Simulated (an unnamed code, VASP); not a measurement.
# One calculation of MgTe, two programs

File INCAR:

```
SYSTEM = MgTe
PREC = Accurate ; ENCUT = 520
EDIFF = 1E-7 ; ISMEAR = -1
SIGMA = 0.05 ; LREAL = .FALSE.
LASPH = .TRUE. ; NELM = 60
ALGO = Normal ; ISIF = 2
LWAVE = .FALSE. ; LCHARG = .FALSE.
GGA = PE ; NBANDS = 11
```

KPOINTS

```
Automatic mesh
0
G
  8 8 8
  0 0 0
```

File POSCAR:

```
MgTe
1.0
    0.0000000000      3.0306922796      3.0306922796
    3.0306922796      0.0000000000      3.0306922796
    3.0306922796      3.0306922796      0.0000000000
Te Mg
1 1
Direct
    0.5000000000      0.5000000000      0.5000000000
    0.0000000000      0.0000000000      0.0000000000
```

File input.yaml:

```yaml
crystal:
  lattice:
    - [0.0, 3.0306922796, 3.0306922796]
    - [3.0306922796, 0.0, 3.0306922796]
    - [3.0306922796, 3.0306922796, 0.0]
  atoms:
    - { symbol: Te, position: [0.5, 0.5, 0.5] }
    - { symbol: Mg, position: [0.0, 0.0, 0.0] }
hamiltonian:
  xc: pbe
  pseudopotentials: { kind: paw }
kpoints:
  mp_grid: { grid: [8, 8, 8] }
scf:
  occupations: { method: fermi_dirac, width: 0.05 }
output:
  forces: true
  stress: true
  eigenvalues: true
```

Change from the starting cell: volume scaled by 1.06.

Alike in both runs: task single point; functional PBE; k mesh 8 × 8 × 8; occupations fermi-dirac, width 0.05 eV; no spin polarisation.

|  | VASP | unnamed code |
| --- | --- | --- |
| version | VASP 6.6.1 | unnamed code |
| potentials or method | VASP PAW PBE potentials, release 64 (Te, Mg) | unnamed-code PAW |
| plane-wave cutoff (eV) | 520 | 420 |
| valence electrons in the cell | 8 | 26 |

|  | VASP | unnamed code | unnamed code less VASP |
| --- | --- | --- | --- |
| gap on the k mesh at the Fermi level (eV) | 0.40 | 0.42 | +0.022 |
| least direct gap on the mesh (eV) | 1.83 | 1.85 | +0.013 |
| pressure (GPa) | -1.9 | -1.8 | +0.06 |

The two sets of potentials don't hold the same shells in valence.

Caveats: spin-orbit coupling is left out, which moves the levels of the heavy elements. A k mesh can miss the band edges.

How long it took:

|  | VASP | unnamed code |
| --- | --- | --- |
| wall time | not given | 0.96 s |
| run on | 1 core | 2 threads |
| processor | AMD EPYC 9R45 (Zen 5) | AMD EPYC 7R43 (Zen 3) |
| launch command | `mpirun -np 1 vasp_std > vasp.out` | `dft run input.yaml --threads 2 --pin off --max-ram 5120MiB --backend cpu --events-out ev --progress --plain --runs-dir out` |

Each time is that of a single run on a host shared with other jobs, which can slow it. A time includes anything else that the run computed. The unnamed code was a development build. These times show the scale of the cost.
